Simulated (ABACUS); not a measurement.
# SiRu (Pm-3m) in ABACUS: reference runs

Reference runs on SiRu: the cell as given and a disturbed copy.

All numbers are computed with ABACUS 3.10.1; they aren't measurements. Logs are shortened: lines on timing, memory, paths and dates and some standing lists are left out, and cuts for length are marked.

## (1) The structure

Symmetry: Pm-3m, No. 221, cubic system. Conventional cell: a = 2.916 Å, b = 2.916 Å, c = 2.916 Å, α = 90.00°, β = 90.00°, γ = 90.00°. Ru (site symmetry m-3m) has 8 Si at 2.53 Å as nearest neighbours. Si (site symmetry m-3m) is surrounded by 8 Ru at 2.53 Å.

The cell comes from a database or a generator and needn't be the stable form of this composition.

## (2) Single point, PBE

File INPUT:

```
INPUT_PARAMETERS
suffix              SiRu
calculation         scf
basis_type          pw
pseudo_dir          ./
symmetry            1
dft_functional      pbe
ecutwfc             84
pseudo_rcut         10
nspin               1
nbands              14
ks_solver           dav
smearing_method     fd
smearing_sigma      0.00367493
scf_thr             1e-08
scf_nmax            100
mixing_type         broyden
mixing_beta         0.7
cal_force           1
cal_stress          1
kpar                4
```

File STRU:

```
ATOMIC_SPECIES
Ru 101.0700 Ru.upf
Si 28.0850 Si.upf

LATTICE_CONSTANT
1.8897261246

LATTICE_VECTORS
2.9161240700 0.0000000000 0.0000000000
0.0000000000 2.9161240700 0.0000000000
0.0000000000 0.0000000000 2.9161240700

ATOMIC_POSITIONS
Direct

Ru
0.0
1
0.0000000000 0.0000000000 0.0000000000 1 1 1

Si
0.0
1
0.5000000000 0.5000000000 0.5000000000 1 1 1
```

File KPT:

```
K_POINTS
0
Gamma
9 9 9 0 0 0
```

Potentials or basis: PseudoDojo NC SR 0.4.1 PBE standard, plane waves.

The run is started by

```console
OMP_NUM_THREADS=1 mpirun -np 4 abacus > log
```

running log:

```text
ABACUS v3.10.1

               Atomic-orbital Based Ab-initio Computation at UStc

 ------------------------------------------------------------------------------------

 READING GENERAL INFORMATION
                           global_out_dir = OUT.SiRu/
                           global_in_card = INPUT
                               pseudo_dir = ./
                              orbital_dir =
                                    DSIZE = 4
                                    GSIZE = 1

 READING UNITCELL INFORMATION
                                    ntype = 2
                  lattice constant (Bohr) = 1.88973
              lattice constant (Angstrom) = 1

 READING ATOM TYPE 1
                               atom label = Ru
                      L=0, number of zeta = 1
                      L=1, number of zeta = 1
                      L=2, number of zeta = 1
             number of atom for this type = 1

 READING ATOM TYPE 2
                               atom label = Si
                      L=0, number of zeta = 1
                      L=1, number of zeta = 1
                      L=2, number of zeta = 1
             number of atom for this type = 1

                        TOTAL ATOM NUMBER = 2
DIRECT COORDINATES
    atom                   x                   y                   z     mag                  vx                  vy                  vz
taud_Ru1            0.0000000000        0.0000000000        0.0000000000  0.0000        0.0000000000        0.0000000000        0.0000000000
taud_Si1            0.5000000000        0.5000000000        0.5000000000  0.0000        0.0000000000        0.0000000000        0.0000000000

                          Volume (Bohr^3) = 167.346
                             Volume (A^3) = 24.798

 Lattice vectors: (Cartesian coordinate: in unit of a_0)
             +2.91612                  +0                  +0
                   +0            +2.91612                  +0
                   +0                  +0            +2.91612
 Reciprocal vectors: (Cartesian coordinate: in unit of 2 pi/a_0)
            +0.342921                  -0                  +0
                   -0           +0.342921                  -0
                   +0                  -0           +0.342921
 The esolver type has been set to : ksdft_pw

                PAO radial cut off (Bohr) = 10

 Read in pseudopotential file is Ru.upf
                     pseudopotential type = NC
          exchange-correlation functional = PBE
                 nonlocal core correction = 1
                        valence electrons = 16
                                     lmax = 2
                           number of zeta = 4
                     number of projectors = 6
                           L of projector = 0
[... 5 lines left out ...]
                PAO radial cut off (Bohr) = 10

 Read in pseudopotential file is Si.upf
                     pseudopotential type = NC
[... 190 lines left out ...]
WARNING: norm of atomic wavefunction # 4 of atomic type Ru is 0.999648, renormalized

 number of pseudo atomic orbitals for Si is 2
WARNING: norm of atomic wavefunction # 2 of atomic type Si is 0.999847, renormalized

 -------------------------------------------
 SELF-CONSISTENT
 -------------------------------------------
                                 init_chg = atomic

 PW ALGORITHM --------------- ION=   1  ELEC=   1--------------------------------

 Density error is 0.208774374908
                          Error Threshold = 0.01
----------------------------------------------------------
     Energy           Rydberg                 eV
----------------------------------------------------------
 E_KohnSham     -210.6181296831      -2865.6066657937
 E_Harris       -215.5175884582      -2932.2672222505
 E_Fermi        1.5128735158         20.5837001688
----------------------------------------------------------
[... 63 lines left out ...]
 Density error is 1.02332112725e-09
                          Error Threshold = 1.67115780606e-10
----------------------------------------------------------
     Energy           Rydberg                 eV
----------------------------------------------------------
 E_KohnSham     -210.7161882669      -2866.9408212701
 E_KS(sigma->0) -210.7160744490      -2866.9392726981
 E_Harris       -210.7160581438      -2866.9390508547
 E_band         -4.7421715217        -64.5205535888
 E_one_elec     -55.9616254469       -761.3969754193
 E_Hartree      41.4554635792        564.0305179085
 E_xc           -37.5372975417       -510.7211340888
 E_Ewald        -158.6725012217      -2158.8501325265
 E_entropy(-TS) -0.0002276358        -0.0030971440
 E_descf        0.0000000000         0.0000000000
 E_exx          0.0000000000         0.0000000000
 E_Fermi        1.4554460446         19.8023593382
----------------------------------------------------------

 charge density convergence is achieved
 final etot is -2866.9408213 eV
 EFERMI = 19.802359338 eV

 STATE ENERGY(eV) AND OCCUPATIONS    NSPIN == 1
 1/9 kpoint (Cartesian) = 0.0000 0.0000 0.0000 (2109 pws)
       1       -53.2060     0.00274348
       2       -23.1393     0.00274348
       3       -23.1393     0.00274348
       4       -23.1393     0.00274348
       5        6.53424     0.00274348
       6        14.5907     0.00274348
       7        14.5907     0.00274348
       8        18.8286     0.00274348
       9        18.8286     0.00274348
      10        18.8286     0.00274348
      11        22.4016    7.26498e-26
      12        22.4016    7.26498e-26
      13        22.4016    7.26498e-26
      14        29.1473    1.85921e-84
[... 66 lines left out ...]
       1       -53.2007      0.0329218
       2       -23.1712      0.0329218
       3       -23.1680      0.0329218
       4       -23.1334      0.0329218
       5        7.00817      0.0329218
       6        14.6896      0.0329218
       7        14.7217      0.0329218
       8        17.8686      0.0329218
       9        18.2396      0.0329218
      10        18.6229      0.0329218
      11        21.9885    3.37653e-21
      12        22.4263    5.32160e-25
      13        23.6116    2.69771e-35
      14        28.6318    6.70086e-79

[... levels at 3 further k points ...]

------------------------------------------------------------------------------------------
 TOTAL-FORCE (eV/Angstrom)
------------------------------------------------------------------------------------------
                       Ru1         0.0000000000         0.0000000000         0.0000000000
                       Si1         0.0000000000         0.0000000000         0.0000000000
------------------------------------------------------------------------------------------

----------------------------------------------------------------
 TOTAL-STRESS (KBAR)
----------------------------------------------------------------
        59.8955324644         0.0000000000         0.0000000000
        -0.0000000000        59.8955324644        -0.0000000000
         0.0000000000         0.0000000000        59.8955324644
----------------------------------------------------------------
 TOTAL-PRESSURE: 59.895532 KBAR

 --------------------------------------------
 !FINAL_ETOT_IS -2866.9408212700586773 eV
 --------------------------------------------
```

stdout:

```text
ABACUS v3.10.1

               Atomic-orbital Based Ab-initio Computation at UStc

%%%%%%%%%%%%%%%%%%%%%%%%%%%%%%%%%%%%%%%%%%%%%%%%%%%%%%%%%%%%%%%%%%%%%%%%%%%%%%%%%%%%%%%%%%%%%%%%%%%%%%%%%
 Warning: the number of valence electrons in pseudopotential > 8 for Ru: [Kr] 4d7 5s1
[... 33 lines left out ...]
 TOTAL-STRESS (KBAR)
----------------------------------------------------------------
        59.8955324644         0.0000000000         0.0000000000
        -0.0000000000        59.8955324644        -0.0000000000
         0.0000000000         0.0000000000        59.8955324644
----------------------------------------------------------------
 TOTAL-PRESSURE: 59.895532 KBAR
```

It took 3.8 s on 4 MPI ranks of INTEL XEON PLATINUM 8581C at 2.10GHz (Emerald Rapids), shared host; peak memory 0.28 GiB.

What came out:

* Free energy: -2866.9408 eV
* Pressure: 6.0 GPa
* Band gap on the k mesh: none (metal or under the smearing width)

## (3) Single point, PBE (atoms moved at random, drawn with an rms of 0.05 Å)

INPUT is that of step 2.

STRU: that of step 2 with these lines changed.

```diff
@@ -18,3 +18,3 @@
 1
-0.0000000000 0.0000000000 0.0000000000 1 1 1
+-0.0067620000 -0.0127270000 -0.0075110000 1 1 1
 
@@ -23,2 +23,2 @@
 1
-0.5000000000 0.5000000000 0.5000000000 1 1 1
+0.4961870000 0.5127190000 0.5097410000 1 1 1
```

KPT is that of step 2.

Potentials or basis: PseudoDojo NC SR 0.4.1 PBE standard, plane waves.

The run is started by

```console
OMP_NUM_THREADS=1 mpirun -np 4 abacus > log
```

running log:

```text
ABACUS v3.10.1

               Atomic-orbital Based Ab-initio Computation at UStc

 ------------------------------------------------------------------------------------

 READING GENERAL INFORMATION
                           global_out_dir = OUT.SiRu/
                           global_in_card = INPUT
                               pseudo_dir = ./
                              orbital_dir =
                                    DSIZE = 4
                                    GSIZE = 1

 READING UNITCELL INFORMATION
                                    ntype = 2
                  lattice constant (Bohr) = 1.88973
              lattice constant (Angstrom) = 1

 READING ATOM TYPE 1
                               atom label = Ru
                      L=0, number of zeta = 1
                      L=1, number of zeta = 1
                      L=2, number of zeta = 1
             number of atom for this type = 1

 READING ATOM TYPE 2
                               atom label = Si
                      L=0, number of zeta = 1
                      L=1, number of zeta = 1
                      L=2, number of zeta = 1
             number of atom for this type = 1

                        TOTAL ATOM NUMBER = 2
DIRECT COORDINATES
    atom                   x                   y                   z     mag                  vx                  vy                  vz
taud_Ru1            0.9932380000        0.9872730000        0.9924890000  0.0000        0.0000000000        0.0000000000        0.0000000000
taud_Si1            0.4961870000        0.5127190000        0.5097410000  0.0000        0.0000000000        0.0000000000        0.0000000000

                          Volume (Bohr^3) = 167.346
                             Volume (A^3) = 24.798

 Lattice vectors: (Cartesian coordinate: in unit of a_0)
             +2.91612                  +0                  +0
                   +0            +2.91612                  +0
                   +0                  +0            +2.91612
 Reciprocal vectors: (Cartesian coordinate: in unit of 2 pi/a_0)
            +0.342921                  -0                  +0
                   -0           +0.342921                  -0
                   +0                  -0           +0.342921
 The esolver type has been set to : ksdft_pw

                PAO radial cut off (Bohr) = 10

 Read in pseudopotential file is Ru.upf
                     pseudopotential type = NC
          exchange-correlation functional = PBE
                 nonlocal core correction = 1
                        valence electrons = 16
                                     lmax = 2
                           number of zeta = 4
                     number of projectors = 6
                           L of projector = 0
[... 5 lines left out ...]
                PAO radial cut off (Bohr) = 10

 Read in pseudopotential file is Si.upf
                     pseudopotential type = NC
          exchange-correlation functional = PBE
                 nonlocal core correction = 1
                        valence electrons = 4
                                     lmax = 2
                           number of zeta = 2
                     number of projectors = 6
                           L of projector = 0
                           L of projector = 0
                           L of projector = 1
                           L of projector = 1
                           L of projector = 2
                           L of projector = 2
     initial pseudo atomic orbital number = 14

 SETUP THE ELECTRONS NUMBER
            electron number of element Ru = 16
      total electron number of element Ru = 16
            electron number of element Si = 4
      total electron number of element Si = 4
            AUTOSET number of electrons:  = 20
                           occupied bands = 10
                                   NBANDS = 14
                                   NLOCAL = 18

%%%%%%%%%%%%%%%%%%%%%%%%%%%%%%%%%%%%%%%%%%%%%%%%%%%%%%%%%%%%%%%%%%%%%%%%%%%%%%%%%%%%%%%%%%%%%%%%%%%%%%%%%%
[... 128 lines left out ...]
                         number of sticks = 241

 PARALLEL PW FOR WAVE FUNCTIONS
     PROC   COLUMNS(POT)             PW
        1            241           2777
 --------------- sum -------------------
        1            241           2777

 SETUP NONLOCAL PSEUDOPOTENTIALS IN PLANE WAVE BASIS
 Ru non-local projectors:
 projector 1 L=0
 projector 2 L=0
 projector 3 L=1
 projector 4 L=1
 projector 5 L=2
 projector 6 L=2
 Si non-local projectors:
 projector 1 L=0
 projector 2 L=0
 projector 3 L=1
 projector 4 L=1
 projector 5 L=2
 projector 6 L=2
      TOTAL NUMBER OF NONLOCAL PROJECTORS = 36

 Init Non-Local PseudoPotential table :
 Init Non-Local-Pseudopotential done.

                                     npwx = 2183

 Make real space PAO into reciprocal space.
       max mesh points in Pseudopotential = 1001
     dq(describe PAO in reciprocal space) = 0.01
                                    max q = 1104

 number of pseudo atomic orbitals for Ru is 4
WARNING: norm of atomic wavefunction # 3 of atomic type Ru is 0.999995, renormalized
WARNING: norm of atomic wavefunction # 4 of atomic type Ru is 0.999648, renormalized

 number of pseudo atomic orbitals for Si is 2
WARNING: norm of atomic wavefunction # 2 of atomic type Si is 0.999847, renormalized

 -------------------------------------------
 SELF-CONSISTENT
 -------------------------------------------
                                 init_chg = atomic

 PW ALGORITHM --------------- ION=   1  ELEC=   1--------------------------------

 Density error is 0.207843815336
                          Error Threshold = 0.01
----------------------------------------------------------
     Energy           Rydberg                 eV
----------------------------------------------------------
 E_KohnSham     -210.6177220609      -2865.6011198091
 E_Harris       -215.4783825237      -2931.7337981456
 E_Fermi        1.5141784449         20.6014546394
----------------------------------------------------------
[... 63 lines left out ...]
 Density error is 1.14331388205e-09
                          Error Threshold = 1.06536052593e-10
----------------------------------------------------------
     Energy           Rydberg                 eV
----------------------------------------------------------
 E_KohnSham     -210.7146564725      -2866.9199801380
 E_KS(sigma->0) -210.7145256731      -2866.9182005218
 E_Harris       -210.7145315089      -2866.9182799221
 E_band         -4.7478047776        -64.5971979664
 E_one_elec     -56.0428558464       -762.5021717040
 E_Hartree      41.4958725029        564.5803095207
 E_xc           -37.5413255398       -510.7759378142
 E_Ewald        -158.6260859905      -2158.2186209082
 E_entropy(-TS) -0.0002615987        -0.0035592323
 E_descf        0.0000000000         0.0000000000
 E_exx          0.0000000000         0.0000000000
 E_Fermi        1.4568061902         19.8208650685
----------------------------------------------------------

 charge density convergence is achieved
 final etot is -2866.9199801 eV
 EFERMI = 19.820865068 eV

 STATE ENERGY(eV) AND OCCUPATIONS    NSPIN == 1
 1/92 kpoint (Cartesian) = 0.0000 0.0000 0.0000 (2109 pws)
       1       -53.2052     0.00274348
       2       -23.1437     0.00274348
       3       -23.1421     0.00274348
       4       -23.1344     0.00274348
       5        6.53633     0.00274348
       6        14.5733     0.00274348
       7        14.5755     0.00274348
       8        18.7894     0.00274348
       9        18.8158     0.00274348
      10        18.8315     0.00274348
      11        22.4253    6.55749e-26
      12        22.4278    6.22878e-26
      13        22.4489    4.09164e-26
      14        29.1295    3.83975e-84
[... 66 lines left out ...]
       1       -53.2026     0.00548697
       2       -23.1711     0.00548697
       3       -23.1400     0.00548697
       4       -23.1367     0.00548697
       5        6.77616     0.00548697
       6        14.5842     0.00548697
       7        14.6718     0.00548697
       8        18.3447     0.00548697
       9        18.3553     0.00548697
      10        18.8508     0.00548697
      11        21.6364    9.32512e-19
      12        23.0615    3.90392e-31
      13        23.0777    2.82361e-31
      14        28.5916    3.61403e-79

[... levels at 86 further k points ...]

------------------------------------------------------------------------------------------
 TOTAL-FORCE (eV/Angstrom)
------------------------------------------------------------------------------------------
                       Ru1         0.0452354966         0.3858626834         0.2636309857
                       Si1        -0.0452354966        -0.3858626834        -0.2636309857
------------------------------------------------------------------------------------------

----------------------------------------------------------------
 TOTAL-STRESS (KBAR)
----------------------------------------------------------------
        68.3349481360         1.7100119382         1.1639241500
         1.7100119382        66.4345834587         9.9856436279
         1.1639241500         9.9856436279        67.5231878337
----------------------------------------------------------------
 TOTAL-PRESSURE: 67.430906 KBAR

 --------------------------------------------
 !FINAL_ETOT_IS -2866.9199801380091230 eV
 --------------------------------------------
```

It took 32 s on 4 MPI ranks of INTEL XEON PLATINUM 8581C at 2.10GHz (Emerald Rapids), shared host; peak memory 0.48 GiB.

What came out:

```yaml
Free_energy: -2866.9200 eV
Pressure: 6.7 GPa
Largest_force: 0.470 eV/Å
Band_gap_on_the_k_mesh: none (metal or under the smearing width)
```

Forces on the atoms (eV/Å):
```
Ru   0.045  0.386  0.264
Si  -0.045 -0.386 -0.264
```

Stress tensor (GPa, compression positive):
```
6.83 0.17 0.12
0.17 6.64 1.00
0.12 1.00 6.75
```
